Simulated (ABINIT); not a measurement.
# BaF2 (Frankdicksonite) in ABINIT: the effect of potentials

Crystal: BaF2 (Frankdicksonite).

```
CELL_PARAMETERS angstrom
0.00000 3.10005 3.10005
3.10005 0.00000 3.10005
3.10005 3.10005 0.00000
ATOMIC_POSITIONS crystal
Ba 0.00000 0.00000 0.00000
F 0.75000 0.75000 0.75000
F 0.25000 0.25000 0.25000
```

Alike in all runs:

| Property | Result |
| --- | --- |
| Program | ABINIT 10.8.3 (patched build) |
| Task | band structure |
| Functional | r2SCAN |
| k mesh | 6 × 6 × 6 |
| Occupations | fermi-dirac, width 0.05 eV |
| Spin | no spin polarisation |

```tsv
potentials	cutoff	gap on the mesh (eV)	pressure (GPa)
Unnamed-code PAW PBE default generated set, frozen core	517 eV	7.42	-0.2
JTH PAW PBE v2.0	762 eV	7.37	0.2
SG15 NC PBE v1.2	1306 eV	7.38	-0.4
PseudoDojo NC SR PBE v0.4.1 standard	1361 eV	?	?
```

**Question.** What does the run with potentials PseudoDojo NC SR PBE v0.4.1 standard give?

**Answer.** gap on the mesh 7.23 eV; pressure -0.2 GPa.

Caveats: spin-orbit coupling is left out, which moves the levels of the heavy elements; the PAW data sets were made with another functional, which shifts forces and pressure a little (some runs); the potentials were made for another functional, which shifts forces and pressure (some runs); this set's barium file shifts pressures by 1.5 GPa and gaps by 0.1 eV against other sets (some runs); this set's barium file shifts pressures by 1 GPa against other sets (some runs).

Timing: 4 timed runs behind this (r2SCAN band structure; inputs of 3 atoms) took 85 s to 9.5 min of wall time each, on 4 MPI ranks of Arm Neoverse V1. Launch command: `mpirun --bind-to none -np 4 abinit run.abi > log 2>&1`. The hosts were shared with other jobs, which can slow a run.
